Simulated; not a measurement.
Input and command of a calculation (plane waves; scalar-relativistic PAW potentials unless the input names others):

```yaml
crystal:
  lattice:
    - [1.7499683875, 1.0103447196, 5.7658123241]
    - [-1.7499683875, 1.0103447196, 5.7658123241]
    - [0.0, -2.0206894392, 5.7658123241]
  atoms:
    - { symbol: Co, position: [0.0, 0.0, 0.0], spin: 2.75 }
    - { symbol: Cl, position: [0.2562699253, 0.2562699253, 0.2562699253], spin: 0.2 }
    - { symbol: Cl, position: [0.7437300747, 0.7437300747, 0.7437300747], spin: 0.2 }
basis:
  ecutwfc: 420
kpoints:
  mp_grid: { grid: [12, 12, 12] }
hamiltonian:
  xc: pbesol
  dispersion: d3bj
  hubbard: { sites: [{ species: Co, l: d, u_eff: 6.0 }], double_counting: amf }
scf:
  occupations: { method: gaussian, width: 0.02 }
output:
  forces: true
  eigenvalues: true
  stress: true
magnetization:
  spin_polarized: true
relax:
  adjacent_minimum: "off"
  f_tol: 0.001
  max_steps: 60
  cell: { stress_tol: 0.01 }
```

```bash
dft run input.yaml --threads 2 --pin off --max-ram 6144MiB --backend cpu --events-out ev --progress --plain --runs-dir out
```

Abridged log:
```
Co: projections on atomic orbitals take those of the free atom [Ne] 3s2 3p6 3d7 4s2, of charge +0.00 (hamiltonian.pseudopotentials.projection_atoms); the dataset's partial waves leave at most 1.4e-6 of an orbital's norm unspanned inside its sphere
Cl: projections on atomic orbitals take those of the free atom [Ne] 3s2 3p5, of charge +0.00 (hamiltonian.pseudopotentials.projection_atoms); the dataset's partial waves leave at most 2.1e-7 of an orbital's norm unspanned inside its sphere
Pseudopotentials: kind: paw
Pseudopotential: Co, paw, valence charge 17, recommended cutoff 420 eV (normal)
Pseudopotential: Cl, paw, valence charge 7, recommended cutoff 420 eV (normal)
Functional definition: PBEsol
Crystal: 3 atoms, lattice volume = 61.166 Å³
Basis set: ecut = 420 eV, 1213 PW (Γ), FFT grids on a1−a3, a2−a3, a3, exchange–correlation on 48×48×90 points (8 copies of the dense FFT grid, shifted against one another)
Bands: 22, of which v1, the nominal top of the filled ones, is band 16 counted from 1 (15 counted from 0)
Symmetry: 12 space group operations
Space group: R-3m (ITA 166), of the structure as read, at distance tolerance 3.9e-5 Å
Magnetic group: BNS 166.97 (UNI 1327), of the structure as read, at distance tolerance 3.9e-5 Å
k-points: 189 of 1728
Initial density: superposition of atomic densities (chi_scale 0.1, normalization cell, long waves kept (reshape's long-wave potential 0.23 eV rms))
Starting moments: Σ|m| = 3.15 μB on 3 of 3 sites
Initial wavefunctions: pseudopotential atomic-orbital guess
Functional: x = pbesol(κ = 0.804, μ = 0.12345679), c = pbesol(β = 0.046)
SCF iter   1: F=—  HF=-7229.811840 eV  |F-HF|=—  |Δ(HF+E_count)|=         —  Δρ=3.50e-1 (↑8.15e-2 ↓3.50e-1) dr2=1.13e2  dr2_m=1.11e1  M=0.892 μB ∫|m|=0.930 μB  β_m=0.30  ethr=3.10e-3  ⟨swp⟩=6.1  Hψ=39692  notcnv=0
spin=Collinear: Kerker preconditioning applied to the charge; magnetization (m = ρ↑ − ρ↓) channel mixes plain (no charge-response kernel on spin).
SCF iter   2: F=—  HF=-7218.313898 eV  |F-HF|=—  |Δ(HF+E_count)|=    1.15e1  Δρ=1.20e-1 (↑4.51e-2 ↓1.20e-1) dr2=6.03e0  dr2_m=1.15e0  M=2.970 μB ∫|m|=2.972 μB  β_m=0.30  ethr=3.10e-3  ⟨swp⟩=4.0  Hψ=23016  notcnv=0  defer=778
SCF iter   3: F=—  HF=-7217.523972 eV  |F-HF|=—  |Δ(HF+E_count)|=   7.90e-1  Δρ=3.94e-2 (↑2.42e-2 ↓3.94e-2) dr2=1.93e0  dr2_m=1.35e-1  M=2.270 μB ∫|m|=2.282 μB  β_m=0.30  ethr=3.10e-3  ⟨swp⟩=2.8  Hψ=19587  notcnv=0  defer=716
SCF iter   4: F=—  HF=-7217.909562 eV  |F-HF|=—  |Δ(HF+E_count)|=   3.86e-1  Δρ=4.29e-2 (↑4.29e-2 ↓3.75e-2) dr2=2.93e-1  dr2_m=8.35e-1  M=2.880 μB ∫|m|=2.885 μB  β_m=0.30  ethr=3.10e-3  ⟨swp⟩=2.6  Hψ=19300  notcnv=0  defer=724
SCF iter   5: F=—  HF=-7218.457028 eV  |F-HF|=—  |Δ(HF+E_count)|=   5.47e-1  Δρ=5.01e-2 (↑2.25e-2 ↓5.01e-2) dr2=5.09e-1  dr2_m=7.03e-1  M=3.000 μB ∫|m|=3.007 μB  β_m=0.30  ethr=9.45e-4  ⟨swp⟩=2.4  Hψ=14969  notcnv=0  defer=724
SCF iter   6: F=—  HF=-7218.792847 eV  |F-HF|=—  |Δ(HF+E_count)|=   3.36e-1  Δρ=2.73e-2 (↑2.73e-2 ↓2.50e-2) dr2=6.76e-2  dr2_m=3.54e-1  M=3.000 μB ∫|m|=3.007 μB  β_m=0.30  ethr=9.45e-4  ⟨swp⟩=3.0  Hψ=17871  notcnv=0  defer=719
SCF iter   7: F=—  HF=-7219.004038 eV  |F-HF|=—  |Δ(HF+E_count)|=   2.11e-1  Δρ=2.16e-2 (↑2.16e-2 ↓1.87e-2) dr2=2.14e-2  dr2_m=2.17e-1  M=3.000 μB ∫|m|=3.008 μB  β_m=0.30  ethr=2.18e-4  ⟨swp⟩=2.0  Hψ=16839  notcnv=0  defer=776
Mixer restart at iter 7: flushing history
spin-set hold released at iteration 7 (site moments contracting): the magnetisation degrees of freedom join the quasi-Newton model from the next iteration; the mixer history was flushed
SCF iter   8: F=—  HF=-7219.132079 eV  |F-HF|=—  |Δ(HF+E_count)|=   1.28e-1  Δρ=1.62e-2 (↑1.62e-2 ↓1.40e-2) dr2=1.52e-2  dr2_m=1.21e-1  M=3.000 μB ∫|m|=3.009 μB  β_m=0.65  ethr=6.89e-5  ⟨swp⟩=2.6  Hψ=12174  notcnv=0  defer=773
   ...
SCF iter   3: F=—  HF=-7219.307153 eV  |F-HF|=—  |Δ(HF+E_count)|=   1.38e-4  Δρ=2.39e-5 (↑1.92e-5 ↓2.39e-5) dr2=7.79e-7  dr2_m=1.00e-8  M=3.000 μB ∫|m|=3.010 μB  β_m=0.45  ethr=4.12e-10  ⟨swp⟩=2.1  Hψ=13293  notcnv=0
SCF iter   4: F=—  HF=-7219.307153 eV  |F-HF|=—  |Δ(HF+E_count)|=   2.73e-7  Δρ=1.59e-6 (↑1.59e-6 ↓1.21e-6) dr2=1.60e-9  dr2_m=5.30e-10  M=3.000 μB ∫|m|=3.010 μB  β_m=0.51  ethr=4.12e-10  ⟨swp⟩=2.0  Hψ=14172  notcnv=0
SCF iter   5: F=—  HF=-7219.307153 eV  |F-HF|=—  |Δ(HF+E_count)|=  3.56e-10  Δρ=9.87e-7 (↑5.28e-7 ↓9.87e-7) dr2=6.26e-10  dr2_m=1.95e-10  M=3.000 μB ∫|m|=3.010 μB  β_m=0.56  ethr=5.17e-12  ⟨swp⟩=2.0  Hψ=12852  notcnv=0
SCF iter   6: F=—  HF=-7219.307153 eV  |F-HF|=—  |Δ(HF+E_count)|=   1.32e-9  Δρ=6.12e-7 (↑1.33e-7 ↓6.12e-7) dr2=5.68e-11  dr2_m=6.07e-11  M=3.000 μB ∫|m|=3.010 μB  β_m=0.78  ethr=2.02e-12  ⟨swp⟩=2.0  Hψ=11030  notcnv=0
SCF iter   7: F=—  HF=-7219.307153 eV  |F-HF|=—  |Δ(HF+E_count)|=  4.87e-10  Δρ=3.68e-7 (↑9.95e-8 ↓3.68e-7) dr2=3.25e-11  dr2_m=2.02e-11  M=3.000 μB ∫|m|=3.010 μB  β_m=0.89  ethr=1.00e-12  ⟨swp⟩=2.2  Hψ=12986  notcnv=0
SCF iter   8: F=—  HF=-7219.307153 eV  |F-HF|=—  |Δ(HF+E_count)|=  2.11e-10  Δρ=1.21e-7 (↑1.11e-7 ↓1.21e-7) dr2=2.06e-11  dr2_m=3.99e-12  M=3.000 μB ∫|m|=3.010 μB  β_m=0.86  ethr=1.00e-12  ⟨swp⟩=2.2  Hψ=12766  notcnv=0
SCF iter   9: F=—  HF=-7219.307153 eV  |F-HF|=—  |Δ(HF+E_count)|=  1.82e-12  Δρ=2.66e-8 (↑2.52e-8 ↓2.66e-8) dr2=1.43e-12  dr2_m=8.10e-14  M=3.000 μB ∫|m|=3.010 μB  β_m=0.79  ethr=1.00e-12  ⟨swp⟩=1.0  Hψ=8316  notcnv=0
SCF iter  10: F=-7219.307153 eV  HF=-7219.307153 eV  |F-HF|=2.73e-12  |Δ(HF+E_count)|=    0.00e0  Δρ=7.67e-9 (↑7.67e-9 ↓5.35e-9) dr2=3.96e-14  dr2_m=1.31e-14  M=3.000 μB ∫|m|=3.010 μB  ethr=1.00e-12  ⟨swp⟩=4.0  Hψ=26039  notcnv=0
WARN: dispersion: an atom stands within reach of a switch of its C6 between two reference coordination numbers of its element: through that C6 alone, e_disp changes by 0.025 eV or more while the distances to its neighbours run over a stretch of 0.05 Å that contains this geometry (sites counted from 0 in the run's list of atoms or, in a supercell that it derives, in that cell's: here a list of 3) — site 0 (Co): coordination number 5.095 (about 4.75 to 5.44 with every neighbour 0.05 Å farther or nearer), switch near 5.352 between the references 2.926 (weight 1.00) and 7.779 (weight 0.00), e_disp ...
SCF 6 converged in 10 iterations: F = -7219.307153 eV  dr2 = 3.96e-14
SCF converged after 10 iterations
Magnetization: 3.0000 μB (17.0000 up, 14.0000 down)
Absolute magnetization: 3.0078 μB (∫|ρ↑−ρ↓|, with the PAW one-centre terms)
Spin contamination: 0.0029 ħ² per cell (⟨S²⟩ above its minimum at these occupations)
Per-site moments (μB) at R_I (Å): [(2.62691981, 0.99856886), (0.10746642, 0.99856886), (0.10746642, 0.99856886)]
Free energy (F): -7219.307153 eV
Harris-Foulkes:  -7219.307153 eV  (|F-HF|=2.73e-12)
Internal energy: -7219.307153 eV  (E = F + TS)
E sigma→0 (E₀):  -7219.307153 eV
Fermi energy:    6.841198 eV
  E_disp       = -0.590407  (pairwise vdW)
DFT+U double counting: amf (around mean field; hamiltonian.hubbard.double_counting)
--- Forces (eV/Å), atoms counted from 1 ---
  atom   1  Co     0.00000000     0.00000000     0.00000000
  atom   2  Cl     0.00000000     0.00000000    -0.00048748
  atom   3  Cl     0.00000000     0.00000000     0.00048748
--- Stress (GPa, compression-positive) ---
       -0.000590       0.000000       0.000000
        0.000000      -0.000590       0.000000
        0.000000       0.000000      -0.004800
  P = ⅓ Tr σ = -0.0020 GPa (-0.020 kbar)
Occupation matrices written to <dir>
--- Relaxed structure (5 steps of the walk, 5 accepted, 1 SCFs on fresh bases) ---
  F+E_penalty+E_count = -7219.30715282 eV   max|allowed force component| = 4.875e-4 eV/Å   (the final SCF, on the basis selected at the relaxed cell)
  cell:  # Å, volume = 59.6872 Å³
    - [1.75748074, 1.01468198, 5.57839694]
    - [-1.75748074, 1.01468198, 5.57839694]
    - [0.0, -2.02936396, 5.57839694]
  atoms:
    - { symbol: Co, position: [0.0, 0.0, 0.0] }
    - { symbol: Cl, position: [0.25447066, 0.25447066, 0.25447066] }
    - { symbol: Cl, position: [0.74552933, 0.74552933, 0.74552933] }
```

Apart from outputs and empty bands, the input differs from a reference run on usual settings in hamiltonian.hubbard: not typed → {"sites": [{"species": "Co", "l": "d", "u_eff": 6.0}], "double_counting": "amf"}; hamiltonian.xc: "pbe" → "pbesol". The reference, at the same start, ended its own course with a relaxed volume of 20.39 Å³/atom, pressure -0.01 GPa, largest force 0.000 eV/Å, gap on the mesh 0.33 eV. This run converged in 53 SCF iterations over all its steps (reference: 30) with a total energy on another zero, a relaxed volume of 19.90 Å³/atom, pressure 0.00 GPa, largest force 0.000 eV/Å, gap on the mesh 2.71 eV.

Moments start parallel, and another magnetic order may lie lower.

Time: 50 s on 2 threads of Intel(R) Xeon(R) 6975P-C (Granite Rapids) (shared host), peak memory 0.81 GiB.